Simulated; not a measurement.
## Settings compared: BaTiO3

Input:

```yaml
crystal:
  lattice:
    - [7.94953342, 0.0, 0.0]
    - [0.01005529, 3.97475679, 0.0]
    - [0.01005529, 0.01003543, 3.97473693]
  atoms:
    - { symbol: Ba, position: [0.0, 0.0, 0.0] }
    - { symbol: Ba, position: [0.5, 0.0, 0.0] }
    - { symbol: Ti, position: [0.2435, 0.487, 0.487] }
    - { symbol: Ti, position: [0.7435, 0.487, 0.487] }
    - { symbol: O, position: [0.2546, 0.5092, 0.0189] }
    - { symbol: O, position: [0.7546, 0.5092, 0.0189] }
    - { symbol: O, position: [0.00945, 0.5092, 0.5092] }
    - { symbol: O, position: [0.50945, 0.5092, 0.5092] }
    - { symbol: O, position: [0.2546, 0.0189, 0.5092] }
    - { symbol: O, position: [0.7546, 0.0189, 0.5092] }
  symmetry: { tolerance: 0.0003 }
kpoints:
  mp_grid: { grid: [3, 5, 5], shift: [0, 0, 0] }
magnetization:
  spin_polarized: false
scf:
  occupations: { method: fermi_dirac }
hamiltonian:
  pseudopotentials: { kind: paw }
  xc: pbe
  hubbard:
    projectors: all-electron-ortho-atomic
    sites: [{ species: Ti, l: d, u_eff: 6.31 }]
basis:
  ecutwfc: 420
output:
  forces: true
  stress: true
  eigenvalues: true
  write_density: true
  write_potential: true
  elf: true
  volumetric_format: npy
```

The command:

```bash
dft run input.yaml --threads 1 --pin off --max-ram 2560MiB --backend cpu --events-out ev --progress --plain --runs-dir out
```

Origin of the cell: a database entry, scaled a little.

The smearing width isn't typed, so it takes its default of 0.1 eV.

Output of this run (shortened):

```
SCF iter   1: F=—  HF=-20309.983196 eV  Δρ=6.73e-2  dr2=8.25e0
SCF iter   2: F=—  HF=-20308.303972 eV  Δρ=3.48e-2  dr2=1.37e0  defer=77
SCF iter   3: F=—  HF=-20308.145056 eV  Δρ=1.45e-2  dr2=3.09e-1  defer=77
SCF iter   4: F=—  HF=-20308.152971 eV  Δρ=7.10e-3  dr2=5.27e-2  defer=71
SCF iter   5: F=—  HF=-20308.155993 eV  Δρ=1.78e-3  dr2=3.89e-3  defer=36
SCF iter   6: F=—  HF=-20308.156602 eV  Δρ=3.78e-4  dr2=1.53e-4  defer=35
SCF iter   7: F=—  HF=-20308.156675 eV  Δρ=1.34e-4  dr2=1.74e-5  defer=35
SCF iter   8: F=—  HF=-20308.156683 eV  Δρ=7.05e-5  dr2=4.89e-6  defer=36
SCF iter   9: F=—  HF=-20308.156683 eV  Δρ=1.77e-5  dr2=3.79e-7  defer=36
SCF iter  10: F=-20308.156683 eV  HF=-20308.156683 eV  Δρ=3.08e-6  dr2=1.07e-8
SCF 1 converged in 10 iterations: F = -20308.156683 eV  dr2 = 1.07e-8
SCF converged after 10 iterations
Free energy (F): -20308.156683 eV
Harris-Foulkes:  -20308.156683 eV  (|F-HF|=4.00e-10)
Internal energy: -20308.156683 eV  (E = F + TS)
E sigma→0 (E₀):  -20308.156683 eV
Entropy (-TS):   -0.000000 eV (-0.000 meV/atom)
Fermi energy:    12.417831 eV
--- Per-component energies (eV) ---
  E_band       = -260.815844
  E_kinetic    = 1949.510460
  E_local      = -4164.285646  (includes V_loc(G=0)·N_el)
  E_nonlocal   = 403.852189
  E_hartree    = 1628.000991
  E_xc         = -986.284722
  E_vxc        = -1096.708383  (∫ρ·V_xc dr)
  E_hubbard    = 10.329554  (on-site DFT+U / exact-exchange correction)
  E_vhub       = 7.234804  (the Hubbard potential's part of the band-sum identity)
  E_paw        = -13488.537783  (= ΣΔE_a)
  E_vpaw       = -616.434931  (= ΣTr[D̂ρ^β])
  E_aug_tail   = 0.014775  (compensation charges beyond the density's cutoff)
  E_ewald      = -5660.756502
  E_smearing   = -0.000000  (= −TS)
  Σ components = -20308.156683   (vs F -20308.156683, Δ=0.00e0)
--- Forces (eV/Å), atoms counted from 1 ---
  atom   1  Ba    -0.046967    -0.046678    -0.046561
[… 5 lines left out …]
  atom   7  O     -0.639287     0.057394     0.057249
  atom   8  O     -0.639287     0.057394     0.057249
  atom   9  O      0.057933    -0.639916     0.059467
  atom  10  O      0.057933    -0.639916     0.059467
  max |Σ_I F_I| component: 2.21e-5 eV/Å
--- Stress (GPa, compression-positive) ---
       11.535374      -0.202026      -0.201516
       -0.202026      11.537105      -0.201733
       -0.201517      -0.201733      11.538124
  P = ⅓ Tr σ = 11.5369 GPa (115.369 kbar)
Occupation matrices written to <dir>
```

The same input was run again with these changes:

1. `scf.mixing.preconditioner` default → none
2. `scf.convergence.dr2_threshold` default → 0.0001; `hamiltonian.dispersion` default → d3bj; `kpoints.mp_grid.grid` [3, 5, 5] → [1, 2, 2]
3. `scf.convergence.dr2_threshold` default → 1.0e-05
4. `basis.ecutwfc` 420 → "22.0 Ry"; `scf.eigensolver.kind` default → davidson; `basis.precision` default → f64

```
 run        end  SCF iterations  P (GPa)  max force component (eV/Å)  gap on mesh (eV)  moment (μB)  ΔE(σ→0) (meV/atom)
base  converged              10    11.54                       0.640              3.24            –                   0
   1  converged              10    11.54                       0.640              3.24            –                0.00
   2  converged               7     9.65                       0.458              2.97            –                   –
   3  converged               8    11.54                       0.640              3.24            –                0.00
   4  converged               9    10.17                       0.414              3.18            –              314.80
```

Energies are compared only where functional, datasets, charge and starting cell are the same.

Not properties of the system: run 2 (too coarse or loose: `scf.convergence.dr2_threshold` = 0.0001, `kpoints.mp_grid.grid` = [1, 2, 2]), run 4 (too coarse or loose: `basis.ecutwfc` = "22.0 Ry").

Run 2: the SCF threshold is loose for forces.
Run 3: the SCF threshold is loose for forces.
Run 4: the cutoff lies below the datasets' advice.

Time of the base run: 29 s on 1 thread of Arm Neoverse V2, on a shared host, peak memory 0.47 GiB, from the program's own first density.
